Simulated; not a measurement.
## Two states of RbCuO2

```
Cu O Rb
1.0
     2.39679    6.02708    0.00000
     2.39679   -6.02708    0.00000
     0.00000    0.00000   -5.44543
Cu O Rb
2 4 2
Direct
  0.00000 0.00000 0.75000
  0.00000 0.00000 0.25000
  0.10400 0.89600 0.00000
  0.89600 0.10400 0.50000
  0.89600 0.10400 0.00000
  0.10400 0.89600 0.50000
  0.30800 0.69200 0.75000
  0.69200 0.30800 0.25000
```

Single point with PBE, with U_eff = 1.26 eV on Cu d (all-electron-ortho-atomic projectors). Cutoff 420 eV, PAW datasets, 4×4×4 (shifted by 0, 0, 0.5 steps) k mesh, fermi-dirac filling (width 0.1 eV). The cell carries a charge of -2 e on a uniform background.

State A: Cu1 up, Cu2 up (collinear spin). State B: Cu1 up, Cu2 down (collinear spin).

**Question.** Which state is lower, and how do they differ?

**Answer.** State B is lower by 0.1 meV an atom at zero smearing; in free energy at this smearing B lies +1.1 meV an atom from A. So small a gap isn't resolved on this mesh where a state is a metal.

```tsv
state	free energy (meV/atom)	largest moment in a small sphere (μB)	net moment (μB/cell)	gap on mesh (eV)	pressure (GPa)	largest force (eV/Å)
A	0.0	0.49	1.79	metal	n/a	2.38
B	1.1	0.51	0.00	0.24	n/a	2.35
```

Origin: a database entry at a rescaled volume. Caveats: the k mesh is coarse if the cell is a metal; atoms or cell far from equilibrium; charged cell with a uniform background; the gap is not wide against the smearing.

Run times: of two timed runs behind this (inputs of 8 atoms), the shorter took 3.4 min of wall time and the longer 3.7 min, on one thread (processor not recorded). The program was a development build.
